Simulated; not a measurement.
**TiAu: enthalpy against pressure**

TiAu, Pm-3m, a = 3.218 Å. The structure is a COD entry; whether it is the stable form wasn't checked. The program: PBEsol, PAW, 420 eV, Γ-centred 14×14×14 mesh on 2 atoms, Gaussian smearing 0.10 eV; no spin polarisation. Cell and atoms are relaxed at each pressure, and no other structure is tried, so the rows at high pressure may lie past a change of phase. y is the enthalpy over the state at zero pressure; there V0 = 16.659 Å³/atom. The pressures are the targets, met within 0.05 GPa.

| P (GPa) | y (eV/atom) |
| --- | --- |
| -3.0 | -0.3148 |
| 0.0 | 0.0000 |
| 3.0 | 0.3090 |
| 8.0 | ? |
| 15.0 | 1.4966 |
| 30.0 | 2.8958 |
| 60.0 | 5.4940 |

**Question.** Fit y = c1 P + c2 P² + c3 P³ to the other rows, say what c1 and c2 mean, and predict the missing value.

**Answer.** Least squares on the rows shown. y = 0.10371 P − 0.00027714 P² + 1.2466×10⁻⁶ P³. Since dH/dP = V, c1 is V0: 0.10371 eV/GPa × 160.2 = 16.614 Å³ against 16.659; c2 = −V0/(2B0) gives B0 = 187 GPa, where a Birch–Murnaghan fit to the volumes of the same runs (not shown) gives 160 GPa: a cubic over this range folds the higher terms into c2. At P = 8.0 the fit asked for gives 0.8126 eV/atom. The run gave 0.8125 eV/atom, so the fit is 0.0001 eV/atom too high, within the rms miss on the fitted rows (0.0007 eV/atom).

Spin polarisation was left out, and a magnetic state may lie lower. Spin–orbit coupling is left out, which can shift energies with elements as heavy as these.

Cost: 7 of the runs behind this (inputs of 2 atoms) needed 19 to 21 s of wall time each (median 21 s), on one thread of Arm Neoverse V2 (where recorded). For example: PBEsol cell relaxation, 21 s. Launch command of the longest: `dft run input.yaml --threads 1 --pin off --max-ram 1331MiB --backend cpu --events-out ev --progress --plain --runs-dir out`. Some hosts were shared, and the program was a development build.
